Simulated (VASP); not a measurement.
**HCl in VASP: one cell, several levels of theory**

What does VASP give for HCl, database structure, the cell held fixed? Runs: PBE, r2SCAN.

Program: VASP 6.6.1. PAW datasets, plane waves. The values are computed, spin-unpolarised, and not measurements.

**1. The cell**

The cell comes from an earlier relaxation with r2SCAN+rVV10 in another program, then strained, with the atoms relaxed again.

Space group I4mm (No. 107), tetragonal; a = 3.837 Å, c = 5.144 Å in the conventional setting, 18.93 Å³ an atom. H has 1 Cl at 1.29 Å; Cl has 1 H at 1.29 Å.

The structure in full:

Space group I4mm (No. 107). a = 3.837 Å, b = 3.837 Å, c = 5.144 Å, α = 90.00°, β = 90.00°, γ = 90.00°
```csv
atom,site,symmetry,x,y,z
H,2a,4mm,0.0000,0.0000,0.7089
Cl,2a,4mm,0.0000,0.0000,0.9591
```

**2. PBE at this geometry**

INCAR

```
ENCUT = 520.000000
SIGMA = 0.020000
EDIFF = 1.00e-07
GGA = PE
PREC = Accurate
IBRION = -1
ISIF = 2
ISMEAR = -1
NBANDS = 11
NELM = 120
NSW = 0
LASPH = .TRUE.
LCHARG = .FALSE.
LWAVE = .FALSE.
LREAL = .FALSE.
```

KPOINTS

```
KPOINTS created by Atomic Simulation Environment
0
Gamma
10 10 10
0 0 0
```

KPOINTS_OPT

```
special points
9
Reciprocal
0.0000000000 0.0000000000 0.0000000000 1
0.5000000000 0.5000000000 -0.5000000000 1
0.3890460711 0.6109539289 -0.3890460711 1
-0.3890460711 0.3890460711 0.3890460711 1
0.3892167847 -0.3892167847 0.3892167847 1
0.6107832153 0.3892167847 -0.3892167847 1
0.0000000000 0.5000000000 0.0000000000 1
0.2500000000 0.2500000000 0.2500000000 1
0.5000000000 0.0000000000 0.0000000000 1
```

POSCAR

```
H  Cl
 1.0000000000000000
    -1.9180211651076016    1.9191982273273851    2.5718405445334764
     1.9180211651076016   -1.9191982273273851    2.5718405445334764
     1.9180211651076016    1.9191982273273851   -2.5718405445334764
 H   Cl
   1   1
Cartesian
  0.0000000000000000  0.0000000000000001  3.6462599278314265
  0.0000000000000001  0.0000000000000000  4.9334001287322513
```

The run uses the recommended PBE PAW datasets (8 valence electrons a neutral cell).

The run is started by

```console
$ mpirun -np 1 vasp_std
```

Standard output, without the iteration lines:

```text
POSCAR found type information on POSCAR H Cl
 POSCAR found :  2 types and       2 ions
 LDA part: xc-table for (Slater+PW92), standard interpolation
 POSCAR, INCAR and KPOINTS ok, starting setup
 FFT: planning ... GRIDC
 FFT: planning ... GRID_SOFT
 FFT: planning ... GRID
 WAVECAR not read
 entering main loop
 Start KPOINTS_OPT (optional k-point list driver)
k-point batch [1-9\9]
```

OSZICAR:

```text
N       E                     dE             d eps       ncg     rms          rms(c)
DAV:   1     0.234138270342E+02    0.23414E+02   -0.33135E+03  3778   0.578E+02
DAV:   2    -0.485321079064E+01   -0.28267E+02   -0.27178E+02  4688   0.111E+02
DAV:   3    -0.626674868912E+01   -0.14135E+01   -0.14115E+01  4631   0.244E+01
DAV:   4    -0.627543038597E+01   -0.86817E-02   -0.86806E-02  4502   0.233E+00
DAV:   5    -0.627551948220E+01   -0.89096E-04   -0.89095E-04  4828   0.236E-01    0.781E+00
DAV:   6    -0.616437304150E+01    0.11115E+00   -0.18677E-01  4271   0.205E+00    0.460E+00
DAV:   7    -0.614832791272E+01    0.16045E-01   -0.12337E-01  4437   0.178E+00    0.109E+00
DAV:   8    -0.614868972054E+01   -0.36181E-03   -0.99738E-03  4151   0.588E-01    0.172E-01
DAV:   9    -0.614878504967E+01   -0.95329E-04   -0.43149E-04  4566   0.141E-01    0.525E-02
DAV:  10    -0.614883464942E+01   -0.49600E-04   -0.60421E-05  4257   0.477E-02    0.113E-02
DAV:  11    -0.614884289097E+01   -0.82415E-05   -0.97249E-06  4517   0.203E-02    0.186E-02
DAV:  12    -0.614884289521E+01   -0.42424E-08   -0.18395E-07  4379   0.283E-03
   1 F= -.61488429E+01 E0= -.61488429E+01  d E =-.145415E-11
       N       E                     dE             ncg
DAV:   1     0.207839483916E+04   -0.26668E+04      198
DAV:   2     0.183767708807E+04   -0.24072E+03      244
DAV:   3     0.182457464595E+04   -0.13102E+02      254
DAV:   4     0.182449795056E+04   -0.76695E-01      250
DAV:   5     0.182449731974E+04   -0.63082E-03      253
DAV:   6     0.182449731240E+04   -0.73377E-05      268
DAV:   7     0.182449731228E+04   -0.11965E-06      277
DAV:   8     0.182449731228E+04    0.33424E-10      226
```

The lines after F= are the extra pass for the points of KPOINTS_OPT, at fixed density; their E is not a total energy.

From OUTCAR:

```text
k-points           NKPTS =    171   k-points in BZ     NKDIM =    171   number of bands    NBANDS=     11

   NELECT =       8.0000    total number of electrons

   dimension x,y,z NGX =    28 NGY =   28 NGZ =   28
   dimension x,y,z NGXF=    56 NGYF=   56 NGZF=   56

  energy-cutoff  :      520.00
  volume of cell :       37.87
      direct lattice vectors                 reciprocal lattice vectors
    -1.918021165  1.919198227  2.571840545     0.000000000  0.260525459  0.194413297
     1.918021165 -1.919198227  2.571840545     0.260685340  0.000000000  0.194413297
     1.918021165  1.919198227 -2.571840545     0.260685340  0.260525459  0.000000000

 k-points in reciprocal lattice and weights: KPOINTS created by Atomic Simulation Env
   0.00000000  0.00000000  0.00000000       0.001
   0.10000000 -0.00000000  0.00000000       0.004
   0.20000000 -0.00000000  0.00000000       0.004
   0.30000000  0.00000000  0.00000000       0.004
   0.40000000 -0.00000000  0.00000000       0.004
   0.50000000 -0.00000000  0.00000000       0.002
   0.00000000  0.10000000  0.00000000       0.004
   0.10000000  0.10000000  0.00000000       0.008
[... 163 more k-points ...]

 E-fermi :  -1.5306

 k-point     1 :       0.0000    0.0000    0.0000
  band No.  band energies     occupation
      1     -16.3068      2.00000
      2      -5.6714      2.00000
      3      -1.9673      2.00000
      4      -1.9656      2.00000
      5       3.3289      0.00000
      6       8.6230      0.00000
      7       9.9947      0.00000
      8      10.0024      0.00000
      9      11.5218      0.00000
     10      13.2180      0.00000
     11      15.3720      0.00000

 k-point     2 :       0.1000   -0.0000    0.0000
  band No.  band energies     occupation
      1     -16.2715      2.00000
      2      -5.7569      2.00000
      3      -2.1361      2.00000
      4      -1.9980      2.00000
      5       3.6277      0.00000
      6       8.4828      0.00000
      7       9.8351      0.00000
      8      10.1202      0.00000
      9      11.4564      0.00000
     10      12.9573      0.00000
     11      15.8972      0.00000

 k-point     3 :       0.2000   -0.0000    0.0000
  band No.  band energies     occupation
      1     -16.1768      2.00000
      2      -5.9918      2.00000
      3      -2.4921      2.00000
      4      -2.0804      2.00000
      5       4.3091      0.00000
      6       8.1203      0.00000
      7       9.4572      0.00000
      8      10.2756      0.00000
      9      11.7528      0.00000
     10      12.7837      0.00000
     11      15.0338      0.00000

 k-point     4 :       0.3000    0.0000    0.0000
  band No.  band energies     occupation
      1     -16.0544      2.00000
      2      -6.3016      2.00000
      3      -2.8175      2.00000
      4      -2.1779      2.00000
      5       4.9637      0.00000
      6       7.6655      0.00000
      7       9.3215      0.00000
      8      10.1394      0.00000
      9      12.4917      0.00000
     10      13.3933      0.00000
     11      14.4006      0.00000

 k-point     5 :       0.4000   -0.0000    0.0000
  band No.  band energies     occupation
      1     -15.9508      2.00000
      2      -6.5647      2.00000
      3      -3.0197      2.00000
      4      -2.2538      2.00000
      5       5.3295      0.00000
      6       7.2982      0.00000
      7       9.5005      0.00000
      8       9.8963      0.00000
      9      13.3593      0.00000
     10      14.4116      0.00000
     11      14.5846      0.00000

 k-point     6 :       0.5000   -0.0000    0.0000
  band No.  band energies     occupation
      1     -15.9100      2.00000
      2      -6.6676      2.00000
      3      -3.0863      2.00000
      4      -2.2821      2.00000
      5       5.4299      0.00000
      6       7.1606      0.00000
      7       9.6243      0.00000
      8       9.7939      0.00000
      9      13.8346      0.00000
     10      14.6646      0.00000
     11      15.4246      0.00000

 k-point     7 :       0.0000    0.1000    0.0000
  band No.  band energies     occupation
      1     -16.2715      2.00000
      2      -5.7568      2.00000
      3      -2.1348      2.00000
      4      -1.9996      2.00000
      5       3.6278      0.00000
      6       8.4832      0.00000
      7       9.8410      0.00000
      8      10.1127      0.00000
      9      11.4571      0.00000
     10      12.9556      0.00000
     11      15.8959      0.00000

 k-point     8 :       0.1000    0.1000    0.0000
  band No.  band energies     occupation
      1     -16.2128      2.00000
      2      -5.9290      2.00000
      3      -2.2549      2.00000
      4      -2.1153      2.00000
      5       4.1006      0.00000
      6       8.1489      0.00000
      7       9.5856      0.00000
      8      10.3090      0.00000
      9      11.3376      0.00000
     10      12.9664      0.00000
     11      15.8269      0.00000

 k-point     9 :       0.2000    0.1000    0.0000
  band No.  band energies     occupation
      1     -16.1069      2.00000
      2      -6.1974      2.00000
      3      -2.5379      2.00000
      4      -2.2489      2.00000
      5       4.8094      0.00000
      6       7.7718      0.00000
      7       9.2331      0.00000
      8      10.1679      0.00000
      9      11.7598      0.00000
     10      13.3732      0.00000
     11      15.3189      0.00000

 k-point    10 :       0.3000    0.1000    0.0000
  band No.  band energies     occupation
      1     -15.9911      2.00000
      2      -6.4686      2.00000
      3      -2.8343      2.00000
      4      -2.3486      2.00000
      5       5.3421      0.00000
      6       7.4590      0.00000
      7       9.2173      0.00000
      8       9.8365      0.00000
      9      12.5820      0.00000
     10      14.3345      0.00000
     11      15.0557      0.00000

 k-point    11 :       0.4000    0.1000    0.0000
  band No.  band energies     occupation
      1     -15.9115      2.00000
      2      -6.6352      2.00000
      3      -3.0461      2.00000
      4      -2.3976      2.00000
      5       5.5005      0.00000
      6       7.2969      0.00000
      7       9.3358      0.00000
      8       9.8352      0.00000
      9      13.4579      0.00000
     10      14.9117      0.00000
     11      15.6328      0.00000

 k-point    12 :       0.5000    0.1000    0.0000
  band No.  band energies     occupation
      1     -15.9030      2.00000
      2      -6.6230      2.00000
      3      -3.1380      2.00000
      4      -2.3822      2.00000
      5       5.4090      0.00000
      6       7.3562      0.00000
      7       9.4120      0.00000
      8       9.9151      0.00000
      9      13.6199      0.00000
     10      15.0323      0.00000
     11      15.5136      0.00000

 k-point    13 :      -0.4000    0.1000   -0.0000
  band No.  band energies     occupation
      1     -15.9693      2.00000
      2      -6.4312      2.00000
      3      -3.0902      2.00000
      4      -2.3066      2.00000
      5       5.1596      0.00000
      6       7.6494      0.00000
      7       9.4467      0.00000
      8       9.8349      0.00000
      9      13.1282      0.00000
     10      13.9815      0.00000
     11      15.1223      0.00000

 k-point    14 :      -0.3000    0.1000    0.0000
  band No.  band energies     occupation
      1     -16.0810      2.00000
      2      -6.1406      2.00000
      3      -2.8888      2.00000
      4      -2.1954      2.00000
      5       4.7168      0.00000
      6       8.1085      0.00000
      7       9.1265      0.00000
      8      10.2414      0.00000
      9      12.4756      0.00000
     10      12.7945      0.00000
     11      15.2981      0.00000

 k-point    15 :      -0.2000    0.1000   -0.0000
  band No.  band energies     occupation
      1     -16.1927      2.00000
      2      -5.8755      2.00000
      3      -2.5581      2.00000
      4      -2.0882      2.00000
      5       4.1280      0.00000
      6       8.5115      0.00000
      7       9.1730      0.00000
      8      10.5021      0.00000
      9      11.9264      0.00000
     10      12.2641      0.00000
     11      16.0819      0.00000

 k-point    16 :      -0.1000    0.1000   -0.0000
  band No.  band energies     occupation
      1     -16.2640      2.00000
      2      -5.7349      2.00000
      3      -2.2327      2.00000
      4      -2.0188      2.00000
      5       3.6613      0.00000
      6       8.6350      0.00000
      7       9.5373      0.00000
      8      10.2881      0.00000
      9      11.6847      0.00000
     10      12.6000      0.00000
     11      16.1823      0.00000

[... the tables of k-points 17 to 171 left out ...]

  Total        0.3077928      0.3060959      0.4656910      0.0000000      0.0000000      0.0000000
  in kB       13.0224238     12.9506276     19.7029440      0.0000000      0.0000000      0.0000000
  external PRESSURE =      15.2253318 kB  Pullay stress =       0.0000000 kB

 POSITION                                       TOTAL-FORCE (eV/Angst)
 -----------------------------------------------------------------------------------
      0.00000      0.00000      3.64626        -0.000000     -0.000000     -0.099967
      0.00000      0.00000      4.93340         0.000000      0.000000      0.099967
 -----------------------------------------------------------------------------------
    total drift:                               -0.000002     -0.000002      0.000105

  FREE ENERGIE OF THE ION-ELECTRON SYSTEM (eV)
  ---------------------------------------------------
  free  energy   TOTEN  =        -6.1488428952 eV

  energy  without entropy=       -6.1488428952  energy(sigma->0) =       -6.14884290
```

It took 57 s on 1 MPI rank of Intel Xeon Platinum 8488C, shared host; peak memory 0.23 GiB.

The levels at the points of KPOINTS_OPT are read from vasprun.xml.

Levels at the named points, in eV from the top of band v (v: the last filled band by count, c: the next):

```
point    v−1      v     c    c+1
    Γ   0.00   0.00  5.29  10.59
    X  -0.84  -0.84  5.47   9.70
  F_2  -1.21  -0.71  5.99  10.27
  Σ_0  -1.21  -0.71  5.99  10.27
  Y_0  -1.21  -0.71  5.99  10.27
  U_0  -1.21  -0.71  5.99  10.27
    R  -1.12  -0.32  7.40   9.12
```

The PBE gap is 5.29 eV, direct at Γ. Pressure: 1.52 GPa, and the largest force is 0.100 eV/Å, on atom 1 (H).

(Part 1 of 2 ends here.)
